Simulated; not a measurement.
Input deck for the program, then the block of the output on the nuclei.

The cell is a computed structure from the Materials Project (it need not be an observed phase).

```yaml
crystal:
  lattice:
    - [7.29643637, -3.01172773, 0.0]
    - [7.29643637, 3.01172773, 0.0]
    - [0.0, 0.0, 6.02245143]
  atoms:
    - { symbol: Ba, position: [0.14145944, 0.14145944, 0.5] }
    - { symbol: Ba, position: [0.64145944, 0.64145944, 0.0] }
    - { symbol: Ba, position: [0.85854056, 0.85854056, 0.5] }
    - { symbol: Ba, position: [0.35854056, 0.35854056, 0.0] }
    - { symbol: H, position: [0.49945195, 0.00054805, 0.75] }
    - { symbol: H, position: [0.00054805, 0.49945195, 0.25] }
    - { symbol: H, position: [0.50054805, 0.99945195, 0.25] }
    - { symbol: H, position: [0.99945195, 0.50054805, 0.75] }
    - { symbol: H, position: [0.3865431, 0.3865431, 0.5] }
    - { symbol: H, position: [0.8865431, 0.8865431, 0.0] }
    - { symbol: H, position: [0.6134569, 0.6134569, 0.5] }
    - { symbol: H, position: [0.1134569, 0.1134569, 0.0] }
    - { symbol: H, position: [0.69650851, 0.30349149, 0.69437429] }
    - { symbol: H, position: [0.30349149, 0.69650851, 0.30562571] }
    - { symbol: H, position: [0.80349149, 0.19650851, 0.19437429] }
    - { symbol: H, position: [0.19650851, 0.80349149, 0.80562571] }
    - { symbol: Pt, position: [0.5, 0.5, 0.5] }
    - { symbol: Pt, position: [0.0, 0.0, 0.0] }
kpoints:
  mp_grid: { grid: [6, 6, 5] }
scf:
  occupations: { method: fermi_dirac, width: 0.05 }
hamiltonian:
  xc: pbe
  pseudopotentials: { kind: paw }
output:
  forces: true
  stress: true
  populations: true
  efg:
    quadrupole_moments_barn: { Ba: 0.236, H: 0.00285783 }
    contact_densities: true
```

```sh
dft run input.yaml --threads 1 --pin off --max-ram 2560MiB --backend cpu --events-out ev --progress --plain --runs-dir out
```

Of the output, the block on the nuclei alone is shown; the set-up, the SCF iterations, energies, forces and stress are cut. One atom of each set with nearly equal values is shown.

```
--- PAW observables at the nuclei: V_zz in 10²¹ V/m², potentials from the cell's mean, atoms counted from 1 ---
  atom   1  Ba V_zz =    +1.285720   η = 0.0956   by run symmetry: allowed   C_q = +7.3369 MHz
            electrostatic potential = -9622.731140 V   contact ρ = 2065464.322231 e/Å³
  atom   5  H  V_zz =    +0.032285   η = 0.0033   by run symmetry: allowed   C_q = +0.0022 MHz
            electrostatic potential = -46.212128 V   contact ρ = 2.775812 e/Å³
  atom   9  H  V_zz =    +1.152592   η = 0.0293   by run symmetry: allowed   C_q = +0.0796 MHz
            electrostatic potential = -44.410679 V   contact ρ = 2.803746 e/Å³
  atom  13  H  V_zz =    +1.003297   η = 0.0500   by run symmetry: allowed   C_q = +0.0693 MHz
            electrostatic potential = -44.170115 V   contact ρ = 2.757208 e/Å³
  atom  17  Pt V_zz =   +55.925803   η = 0.0954   by run symmetry: allowed
            electrostatic potential = -16110.777426 V   contact ρ = 12084645.830264 e/Å³
```

The run took 57 s of wall time (57 s of CPU time) and 0.84 GiB at its peak, on 1 thread of Arm Neoverse V1 (aarch64; 8 cores open to the job, memory cap 2.5 GiB, no GPU), a shared host with a load of 0.3 a core.

Spin–orbit coupling is left out, which by the program's warning shifts gradients at and beside Pt by some per cent, and by up to a factor of two.
